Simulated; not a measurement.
# HgPd: one input, then a changed one

The cell is the one relaxed in the Materials Project (mp-2685), not relaxed further here; entries there can be hypothetical. The listed cell was then made from it by scaling, straining or moving an atom.

First run: DFT, r2SCAN, all-electron LAPW, scalar-relativistic.

Command: `dft run input.yaml --threads 1 --pin off --max-ram 2048MiB --backend cpu --events-out ev --progress --plain --runs-dir out` The run took 54 s on 1 thread of Intel(R) Xeon(R) 6975P-C (Granite Rapids) (shared host).

```yaml
crystal:
  lattice:
    - [2.9994286073, 0.0, 0.0]
    - [0.0, 2.9994286073, 0.0]
    - [0.0, 0.0, 3.6983680756]
  atoms:
    - { symbol: Hg, position: [0.0, 0.0, 0.0] }
    - { symbol: Pd, position: [0.5, 0.5, 0.5] }
kpoints:
  mp_grid: { grid: [12, 12, 10] }
scf:
  occupations: { method: fermi_dirac, width: 0.08 }
hamiltonian:
  xc: r2scan
  pseudopotentials: { kind: all_electron, lapw: { basis_error: 0.0005 } }
output:
  forces: true
  stress: true
  eigenvalues: true
```

Result: converged; pressure 7.46 GPa; no gap on the k mesh; 11 SCF iterations.

Spin polarisation is left out, and whether a magnetic state lies lower isn't shown here.

No spin–orbit coupling, which matters for the heavy atoms here.

The input is then changed:

```diff
@@ -10,5 +10,6 @@
   mp_grid: { grid: [12, 12, 10] }
 scf:
-  occupations: { method: fermi_dirac, width: 0.08 }
+  occupations: { method: cold, width: 0.005 }
+  mixing: { preconditioner: ldos }
 hamiltonian:
   xc: r2scan
```

(1) Predict the outcome of the changed run.

## Answers

(1) It converged; energy at zero smearing -0.3 meV/atom from the first run; pressure 7.37 GPa; no gap on the k mesh; 8 SCF iterations.
